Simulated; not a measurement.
In2Au under changes of volume

One of the cells (22.907 Å³/atom); the others are scaled copies at fixed shape and fractional positions:

```
Au In
1.0
     0.00000    3.25100    3.25100
     3.25100    0.00000    3.25100
     3.25100    3.25100    0.00000
Au In
1 2
Direct
  0.00000 0.00000 0.00000
  0.75000 0.75000 0.75000
  0.25000 0.25000 0.25000
```

| Item | Value |
| --- | --- |
| Program | unnamed code |
| Functional | LDA |
| Potentials or basis | built-in PAW |
| Cutoff | 420 eV (not typed: the program's choice for these potentials) |
| k mesh | 7 × 7 × 7 |
| Occupations | fermi-dirac, width 0.05 eV |
| Spin | no spin polarisation |

```csv
volume (Å³/atom),energy over the lowest point (meV/atom),pressure (GPa)
21.532,12.18,4.1
21.990,3.59,2.2
22.448,0.00,0.6
22.907,0.29,-0.8
23.365,4.04,-2.0
23.823,?,?
24.281,21.32,-4.2
```

What does the run at 23.823 Å³/atom give?

Energy over the lowest point 11.10 meV/atom; pressure -3.2 GPa.

Worked out: A Birch-Murnaghan fit of order 3 (a polynomial in V^(-2/3)) to the other rows has its minimum at 22.64 Å³/atom with B0 = V·E''(V) = 67 GPa and B' = 4.9. It gives 11.29 meV/atom at 23.823 Å³/atom, against the run's 11.10, and -dE/dV = -3.0 GPa, against -3.2.

Energies are extrapolated to zero smearing.

Caveats: the PAW data sets come from PBE, with cores solved anew for the run's functional, which leaves a small shift of forces and pressure.

Run times: 7 timed runs behind this (LDA single point; inputs of 3 atoms) needed 1.5 to 2 s of wall time each (median 1.9 s), on one thread of Intel Xeon at 2.3 GHz. Launch command: `dft run input.yaml --threads 1 --pin off --max-ram 3584MiB --backend cpu --events-out ev --progress --plain --runs-dir out`. The hosts were shared, so the times are rough. The program was a development build.
